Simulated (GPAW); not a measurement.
Wanted: an ASE script for a GPAW 26.7.0 run.

| Item | Value |
| --- | --- |
| Task | relaxation of cell and atoms |
| Functional | PBEsol |
| Potentials or basis | PAW data sets generated in the run's folder for this functional |
| Cutoff | 600 eV |
| Basis | pw |
| k mesh | 6 × 8 × 8 |
| Occupations | fermi-dirac, width 0.05 eV |
| Spin | no spin polarisation |
| Target pressure | 30 GPa |
| Maxiter | 150 |
| Optimizer | BFGS |
| Fmax | 0.02 eV/Å |
| Max steps | 60 |
| Target pressure | 30 GPa |
| Convergence | density=1e-05 forces=0.0001 |

The system is TiSi.

```
CELL_PARAMETERS angstrom
3.79895 0.00000 0.00000
0.00000 1.80670 2.13948
0.00000 -1.80670 2.13948
ATOMIC_POSITIONS crystal
Ti 0.00000 0.04484 0.04484
Si 0.50000 0.55666 0.55666
```

The cell comes from a database or a generator and needn't be the stable form of this composition.

The input as run:

run.py

```python
from ase import Atoms
from ase.filters import FrechetCellFilter
from ase.io import write
from ase.optimize import BFGS
from ase.units import GPa
from gpaw import GPAW, PW, setup_paths

setup_paths.insert(0, '.')

atoms = Atoms(['Ti', 'Si'],
              cell=[[3.798949, 0.0, 0.0],
                    [0.0, 1.806697, 2.139481],
                    [0.0, -1.806697, 2.139481]],
              scaled_positions=[[0.0, 0.044836, 0.044836],
                                [0.5, 0.556664, 0.556664]],
              pbc=True)

calc = GPAW(mode=PW(600),
            xc='PBEsol',
            kpts={'size': (6, 8, 8), 'gamma': True},
            occupations={'name': 'fermi-dirac', 'width': 0.05},
            nbands=18,
            convergence={'density': 1e-05, 'forces': 0.0001},
            maxiter=150,
            txt='gpaw.txt')
atoms.calc = calc
opt = BFGS(FrechetCellFilter(atoms, scalar_pressure=30 * GPa), trajectory='relax.traj', logfile='-')
done = opt.run(fmax=0.02, steps=60)
calc.write('gs.gpw')
write('result.traj', atoms)
print('Converged:', done)
print('Cell:', atoms.cell.cellpar().round(4))
print('Volume:', round(atoms.get_volume(), 4))
print(atoms.get_scaled_positions().round(5))
```

Potentials or basis: PAW data sets generated in the run's folder for this functional, pw.

Run with:

```sh
$ gpaw-setup -f PBEsol Si Ti
$ OMP_NUM_THREADS=1 python run.py
```

It gave:

* Relaxed volume: 12.13 Å³/atom
* Relaxed cell: a = 3.696 Å, b = 2.568 Å, c = 2.568 Å, α = 84.72°, β = 90.00°, γ = 90.00°
* Space group after relaxing (to 0.05 Å): Cmmm (No. 65)
* Energy change on relaxing (the enthalpy is what falls): +156.4 meV/atom
* Ionic steps: 10
* Pressure after relaxing: 30.1 GPa
* Largest force after relaxing: 0.022 eV/Å
* Band gap on the k mesh: none (metal or under the smearing width)

Caveat: the real-space grid changes only in steps as the cell moves; the volume moved by over 15 % at a fixed basis, so the end points are rough.

Run time: 2.6 min on 1 thread of Arm Neoverse V2 (shared host), peak memory 0.24 GiB.
